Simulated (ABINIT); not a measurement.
# Te2W (P6_3/mmc) in ABINIT: band structure with PBEsol

Aim: the band structure of Te2W with PBEsol.

Everything below comes from runs of ABINIT 10.8.3 (patched build). Logs are shortened: lines on timing, memory, paths and dates and some standing lists are left out, and cuts for length are marked. The log counts tension as positive stress, the text compression.

## Step 1: The crystal as given

Symmetry: P6_3/mmc, No. 194, hexagonal system. The conventional cell has a = 3.562 Å, b = 3.562 Å, c = 14.847 Å, α = 90.00°, β = 90.00°, γ = 120.00°. Around W (site symmetry -6m2) lie 6 Te at 2.73 Å. Around Te (site symmetry 3m) lie 3 W at 2.73 Å.

Measurements of this composition are mostly on another form, of space group No. 31.

## Step 2: Band structure, PBEsol

Input file run.abi:

```
# Datasets: ground state, then fixed potential
ndtset 2

# Pseudopotentials
pp_dirpath "./"
pseudos "W.GGA_PBE-JTH.xml, Te.GGA_PBE-JTH.xml"

# Structure
acell 3*1.0
rprim
     6.7303477444     0.0000000000     0.0000000000
    -3.3651738722     5.8286521231     0.0000000000
     0.0000000000     0.0000000000    28.0571902835
ntypat 2
znucl 74 52
natom 6
typat 1 1 2 2 2 2
xred
     0.6666666667     0.3333333333     0.7500000000
     0.3333333333     0.6666666667     0.2500000000
     0.3333333333     0.6666666667     0.6291849000
     0.6666666667     0.3333333333     0.3708151000
     0.6666666667     0.3333333333     0.1291849000
     0.3333333333     0.6666666667     0.8708151000

# Plane-wave basis
ecut 435.382180 eV
pawecutdg 32.0
pawxcdev 0

# Exchange and correlation
ixc -116133

# Bands and occupations
occopt 3
tsmear 0.05 eV

# SCF cycle
nstep 100

# Output
iomode 3
prtwf 0
prteig 0
prtebands 0
enunit 1
prtden1 1
prtvha1 1
prtvclmb1 1
prtpot1 1

# Dataset 1
kptopt1 1
ngkpt1 9 9 2
nshiftk1 1
shiftk1 0.0 0.0 0.0
nband1 32
tolvrs1 1.0e-9

# Dataset 2: bands along G-M-K-G-A-L-H-A
iscf2 -2
getden2 1
nband2 38
nbdbuf2 4
tolwfr2 1.0e-11
kptopt2 -7
ndivsm2 6
prteig2 1
kptbounds2
     0.0000000000     0.0000000000     0.0000000000
     0.5000000000     0.0000000000     0.0000000000
     0.3333333333     0.3333333333     0.0000000000
     0.0000000000     0.0000000000     0.0000000000
     0.0000000000     0.0000000000     0.5000000000
     0.5000000000     0.0000000000     0.5000000000
     0.3333333333     0.3333333333     0.5000000000
     0.0000000000     0.0000000000     0.5000000000
```

Potentials or basis: JTH PAW PBE v2.0.

The run is started by

```
> abinit run.abi > log 2>&1
```

run.abo:

```text
.Version 10.8.3 of ABINIT
 DATASET    1 : space group P6_3/m m c (#194); Bravais hP (primitive hexag.)
================================================================================
 Values of the parameters that define the memory need for DATASET  1.
     intxc =       0    ionmov =       0      iscf =      17    lmnmax =      18
     lnmax =       6     mgfft =     108  mpssoang =       3    mqgrid =    7145
     natom =       6  nloc_mem =       2    nspden =       1   nspinor =       1
    nsppol =       1      nsym =      24    n1xccc =       1    ntypat =       2
    occopt =       3   xclevel =       2
       mpw =        3408          nfft =       78732          nkpt =          24
 PAW method is used; the additional fine FFT grid is defined by:
   mgfftf=       144    nfftf =    186624
================================================================================
================================================================================

 DATASET    2 : space group P6_3/m m c (#194); Bravais hP (primitive hexag.)
================================================================================
 Values of the parameters that define the memory need for DATASET  2.
     intxc =       0    ionmov =       0      iscf =      -2    lmnmax =      18
     lnmax =       6     mgfft =     108  mpssoang =       3    mqgrid =    7145
     natom =       6  nloc_mem =       2    nspden =       1   nspinor =       1
    nsppol =       1      nsym =      24    n1xccc =       1    ntypat =       2
    occopt =       3   xclevel =       2
       mpw =        3420          nfft =       78732          nkpt =         165
 PAW method is used; the additional fine FFT grid is defined by:
   mgfftf=       144    nfftf =    186624
================================================================================
================================================================================

--------------------------------------------------------------------------------
------------- Echo of variables that govern the present computation ------------
--------------------------------------------------------------------------------
 -outvars: echo values of preprocessed input variables --------
            acell      1.0000000000E+00  1.0000000000E+00  1.0000000000E+00 Bohr
              amu      1.83850000E+02  1.27600000E+02
             ecut      1.60000000E+01 Hartree
           enunit           1
           getden1          0
           getden2          1
             iscf1         17
             iscf2         -2
                       outvar_i_n : Printing only first  50 k-points.
              ixc     -116133
           jdtset        1    2
                       outvar_i_n : Printing only first  50 k-points.
           kptopt1          1
           kptopt2         -7
         kptrlatt        9    0    0      0    9    0      0    0    2
          kptrlen1     5.61143806E+01
          kptrlen2     3.00000000E+01
            natom           6
            nband1         32
            nband2         38
           nbdbuf1          0
           nbdbuf2          4
           ndtset           2
           ndivsm1          0
           ndivsm2          6
            ngfft          27      27     108
          ngfftdg          36      36     144
             nkpt1         24
             nkpt2        165
            nstep         100
             nsym          24
           ntypat           2
           occopt           3
        pawecutdg      3.20000000E+01 Hartree
         pawxcdev           0
        prtebands           0
           prteig1          0
           prteig2          1
           prtpot1          1
           prtpot2          0
         prtvclmb1          1
         prtvclmb2          0
           prtvha1          1
           prtvha2          0
            prtwf           0
            rprim      6.7303477444E+00  0.0000000000E+00  0.0000000000E+00
                      -3.3651738722E+00  5.8286521231E+00  0.0000000000E+00
                       0.0000000000E+00  0.0000000000E+00  2.8057190283E+01
           shiftk1     0.00000000E+00  0.00000000E+00  0.00000000E+00
           shiftk2     5.00000000E-01  5.00000000E-01  5.00000000E-01
          spgroup         194
           tolvrs1     1.00000000E-09
           tolvrs2     0.00000000E+00
           tolwfr1     0.00000000E+00
           tolwfr2     1.00000000E-11
           tsmear      1.83746611E-03 Hartree
            typat      1  1  2  2  2  2
           useylm           1
[... 297 lines left out ...]
 -2.3032E-01 -1.9603E-01 -1.9603E-01 -1.9537E-01 -1.9537E-01 -1.9309E-01
 -1.8922E-01 -1.5975E-01 -4.9421E-02 -4.9421E-02 -4.7854E-02 -4.7854E-02
[... 2120 lines left out ...]
  9.9778E-02  9.9783E-02
 Non-SCF case, kpt  165 (  0.00000  0.00000  0.50000), residuals and eigenvalues=
  6.44E-12  9.78E-12  3.62E-12  5.98E-12  4.44E-12  8.22E-12  8.22E-12  9.54E-12
  4.48E-12  8.12E-12  3.09E-12  5.53E-12  3.24E-12  4.00E-12  4.31E-12  9.25E-12
  3.21E-12  4.90E-12  4.34E-12  6.17E-12  3.09E-12  7.06E-12  2.75E-12  4.64E-12
  3.38E-12  5.06E-12  3.95E-12  4.11E-12  7.17E-12  6.97E-12  3.65E-12  5.26E-12
  9.04E-12  7.85E-12  5.30E-12  6.16E-12  2.03E-06  4.53E-06
 -2.8787E+00 -2.8787E+00 -1.5627E+00 -1.5627E+00 -1.5616E+00 -1.5616E+00
 -1.5616E+00 -1.5616E+00 -6.4140E-01 -6.4140E-01 -5.9637E-01 -5.9637E-01
 -3.6919E-01 -3.6919E-01 -2.3468E-01 -2.3468E-01 -2.3043E-01 -2.3043E-01
 -2.3043E-01 -2.3043E-01 -1.9570E-01 -1.9570E-01 -1.9570E-01 -1.9570E-01
 -1.6602E-01 -1.6602E-01 -4.8837E-02 -4.8837E-02 -4.8837E-02 -4.8837E-02
 -3.8333E-02 -3.8333E-02 -3.8333E-02 -3.8333E-02  2.6751E-02  2.6751E-02
  9.9640E-02  9.9648E-02

--- !ResultsGS
iteration_state: {dtset: 2, }
comment   : Summary of ground state results
lattice_vectors:
- [  6.7303477,   0.0000000,   0.0000000, ]
- [ -3.3651739,   5.8286521,   0.0000000, ]
- [  0.0000000,   0.0000000,  28.0571903, ]
lattice_lengths: [   6.73035,    6.73035,   28.05719, ]
lattice_angles: [ 90.000,  90.000, 120.000, ] # degrees, (23, 13, 12)
lattice_volume:   1.1006515E+03
convergence: {deltae:  0.000E+00, res2:  0.000E+00, residm:  9.999E-12, diffor:  0.000E+00, }
etotal    :  -1.71551894E+02
entropy   :   0.00000000E+00
fermie    :  -1.41135902E-01
cartesian_stress_tensor: null
pressure_GPa: null
xred      :
- [  6.6667E-01,   3.3333E-01,   7.5000E-01,  W]
- [  3.3333E-01,   6.6667E-01,   2.5000E-01,  W]
- [  3.3333E-01,   6.6667E-01,   6.2918E-01, Te]
- [  6.6667E-01,   3.3333E-01,   3.7082E-01, Te]
- [  6.6667E-01,   3.3333E-01,   1.2918E-01, Te]
- [  3.3333E-01,   6.6667E-01,   8.7082E-01, Te]
cartesian_forces: null
force_length_stats: {min: null, max: null, mean: null, }
...

 Integrated electronic density in atomic spheres:
 ------------------------------------------------
 Atom  Sphere_radius  Integrated_density
    1        2.41189         11.61301103
    2        2.41189         11.61301103
    3        2.31107          3.16705445
    4        2.31107          3.16705445
    5        2.31107          3.16705445
    6        2.31107          3.16705445

================================================================================

 ----iterations are completed or convergence reached----

 Mean square residual over all n,k,spin=   59.132E-13; max=  99.989E-13
 reduced coordinates (array xred) for    6 atoms
       0.666666666667      0.333333333333      0.750000000000
       0.333333333333      0.666666666667      0.250000000000
       0.333333333333      0.666666666667      0.629184900000
       0.666666666667      0.333333333333      0.370815100000
       0.666666666667      0.333333333333      0.129184900000
       0.333333333333      0.666666666667      0.870815100000

 cartesian coordinates (angstrom) at end:
    1      1.78077332268635     1.02812995724447    11.13541926744356
    2      0.00000000000000     2.05625991448895     3.71180642248119
    3      0.00000000000000     2.05625991448895     9.34165021099274
    4      1.78077332268635     1.02812995724447     5.50557547893201
    5      1.78077332268635     1.02812995724447     1.91803736603036
    6      0.00000000000000     2.05625991448895    12.92918832389439
 length scales=  1.000000000000  1.000000000000  1.000000000000 bohr
              =  0.529177210544  0.529177210544  0.529177210544 angstroms
 Eigenvalues (   eV  ) for nkpt= 165  k points:
 kpt#   1, nband= 38, wtk=  1.00000, kpt=  0.0000  0.0000  0.0000 (reduced coord)
 -78.33216  -78.33213  -42.52437  -42.52430  -42.49430  -42.49430  -42.49424  -42.49424
 -17.50647  -17.39151  -16.33896  -16.12348  -10.36268   -9.63381   -7.13206   -6.27312
  -6.27312   -6.26732   -6.26732   -5.33417   -5.33417   -5.31629   -5.31629   -5.25433
  -5.14885   -4.34707   -1.34482   -1.34482   -1.30217   -1.30217   -1.10794   -1.10794
  -0.98872   -0.98872    0.22037    1.13508    2.41345    3.29596
 kpt#   2, nband= 38, wtk=  1.00000, kpt=  0.0172  0.0000  0.0000 (reduced coord)
 -78.33216  -78.33209  -42.52430  -42.52426  -42.49463  -42.49441  -42.49438  -42.49427
 -17.50218  -17.38721  -16.33612  -16.12082  -10.35771   -9.62887   -7.13459   -6.28543
  -6.27941   -6.26964   -6.26369   -5.41119   -5.34102   -5.32299   -5.31866   -5.18439
  -5.14771   -4.35051   -1.36255   -1.33988   -1.32025   -1.29520   -1.12883   -1.11774
  -1.02914   -0.99726    0.25655    1.15969    2.41922    3.30249
 kpt#   3, nband= 38, wtk=  1.00000, kpt=  0.0345  0.0000  0.0000 (reduced coord)
 -78.33213  -78.33207  -42.52414  -42.52410  -42.49548  -42.49529  -42.49459  -42.49448
 -17.48930  -17.37436  -16.32762  -16.11286  -10.34281   -9.61409   -7.14220   -6.32203
  -6.31539   -6.25923   -6.25286   -5.52311   -5.36135   -5.34287   -5.32600   -5.14442
  -5.09423   -4.36099   -1.41291   -1.37239   -1.32518   -1.27477   -1.18964   -1.14660
[... 959 lines left out ...]
  -4.51989   -4.51989   -1.39965   -1.39965   -1.30745   -1.30745   -1.15095   -1.15095
  -1.07850   -1.07850    0.83600    0.83600    2.72619    2.72624
 kpt# 164, nband= 38, wtk=  1.00000, kpt=  0.0101  0.0101  0.5000 (reduced coord)
 -78.33211  -78.33211  -42.52436  -42.52436  -42.49445  -42.49445  -42.49425  -42.49425
 -17.44890  -17.44890  -16.22517  -16.22517  -10.04105  -10.04105   -6.39177   -6.39177
  -6.28258   -6.28258   -6.26657   -6.26657   -5.33221   -5.33221   -5.32652   -5.32652
  -4.51812   -4.51812   -1.34720   -1.34720   -1.32336   -1.32336   -1.07161   -1.07161
  -1.05201   -1.05201    0.75635    0.75635    2.71510    2.71525
 kpt# 165, nband= 38, wtk=  1.00000, kpt=  0.0000  0.0000  0.5000 (reduced coord)
 -78.33214  -78.33214  -42.52443  -42.52443  -42.49422  -42.49422  -42.49422  -42.49422
 -17.45331  -17.45331  -16.22801  -16.22801  -10.04607  -10.04607   -6.38586   -6.38586
  -6.27023   -6.27023   -6.27023   -6.27023   -5.32520   -5.32520   -5.32520   -5.32520
  -4.51770   -4.51770   -1.32891   -1.32891   -1.32891   -1.32891   -1.04309   -1.04309
  -1.04309   -1.04309    0.72792    0.72792    2.71135    2.71157

== END DATASET(S) ==============================================================
================================================================================

 -outvars: echo values of variables after computation  --------
            acell      1.0000000000E+00  1.0000000000E+00  1.0000000000E+00 Bohr
           etotal1    -1.7155189418E+02
            fcart1    -9.7351632117E-28 -5.3126210678E-28 -3.6140072416E-20
                       9.4684464114E-28  5.7745881172E-28 -3.6140072416E-20
                      -1.7336592021E-28 -6.9295057407E-29 -1.7227569931E-03
                       6.6679200080E-29 -1.1549176234E-28  1.7227569931E-03
                       1.4669424018E-28  2.3098352469E-29 -1.7227569931E-03
                      -1.3335840016E-29  1.1549176234E-28  1.7227569931E-03
            rprim      6.7303477444E+00  0.0000000000E+00  0.0000000000E+00
                      -3.3651738722E+00  5.8286521231E+00  0.0000000000E+00
                       0.0000000000E+00  0.0000000000E+00  2.8057190283E+01
           strten1     7.7278935000E-05  7.7278933844E-05  2.0643333560E-05
                       0.0000000000E+00  0.0000000000E+00  0.0000000000E+00
           xangst      1.7807733227E+00  1.0281299572E+00  1.1135419267E+01
                       8.6908182225E-18  2.0562599145E+00  3.7118064225E+00
                       8.6908182225E-18  2.0562599145E+00  9.3416502110E+00
                       1.7807733227E+00  1.0281299572E+00  5.5055754789E+00
                       1.7807733227E+00  1.0281299572E+00  1.9180373660E+00
                       8.6908182225E-18  2.0562599145E+00  1.2929188324E+01
             xred      6.6666666667E-01  3.3333333333E-01  7.5000000000E-01
                       3.3333333333E-01  6.6666666667E-01  2.5000000000E-01
                       3.3333333333E-01  6.6666666667E-01  6.2918490000E-01
                       6.6666666667E-01  3.3333333333E-01  3.7081510000E-01
                       6.6666666667E-01  3.3333333333E-01  1.2918490000E-01
                       3.3333333333E-01  6.6666666667E-01  8.7081510000E-01
 Calculation completed.
```

It took 6.9 min on 1 thread of Intel Xeon 6975P-C (Granite Rapids), shared host; peak memory 0.48 GiB.

Results:

| Item | Value |
| --- | --- |
| Free energy | -4668.1649 eV |
| Pressure | -1.7 GPa |
| Largest force | 0.089 eV/Å |
| Band gap on the k mesh | 0.94 eV, direct |
| Band gap along the path | 0.94 eV, direct |
| Valence electrons inside the program's atomic spheres | W 11.61; Te 3.17 |

Forces in eV/Å, atoms in the order of the input:
```
W    0.000  0.000  0.000
W    0.000  0.000  0.000
Te   0.000  0.000 -0.089
Te   0.000  0.000  0.089
Te   0.000  0.000 -0.089
Te   0.000  0.000  0.089
```

Stress tensor (GPa, compression positive):
```
-2.27  0.00  0.00
 0.00 -2.27  0.00
 0.00  0.00 -0.61
```

Levels at the corners of the path, in eV from the valence-band top:
| point | band 23 | band 24 | band 25 | band 26 | band 27 | band 28 | band 29 | band 30 |
| --- | --- | --- | --- | --- | --- | --- | --- | --- |
| Γ | -1.03 | -0.97 | -0.86 | -0.06 | 2.94 | 2.94 | 2.98 | 2.98 |
| M | -1.10 | -1.03 | -0.74 | -0.62 | 1.62 | 1.65 | 1.85 | 1.99 |
| K | -1.91 | -1.91 | -0.15 | 0.00 | 0.94 | 0.94 | 1.63 | 2.40 |
| Γ | -1.03 | -0.97 | -0.86 | -0.06 | 2.94 | 2.94 | 2.98 | 2.98 |
| A | -1.04 | -1.04 | -0.23 | -0.23 | 2.96 | 2.96 | 2.96 | 2.96 |
| L | -1.06 | -1.06 | -0.68 | -0.68 | 1.63 | 1.63 | 1.94 | 1.94 |
| H | -1.96 | -1.96 | -0.09 | -0.09 | 0.94 | 0.94 | 1.97 | 1.97 |
| A | -1.04 | -1.04 | -0.23 | -0.23 | 2.96 | 2.96 | 2.96 | 2.96 |

Caveat: the PAW data sets were made with another functional, which shifts forces and pressure a little; spin-orbit coupling is left out, which moves the levels of the heavy elements; this functional lacks dispersion, which binds the layers, so the pressure and a relaxed spacing across them are unreliable.
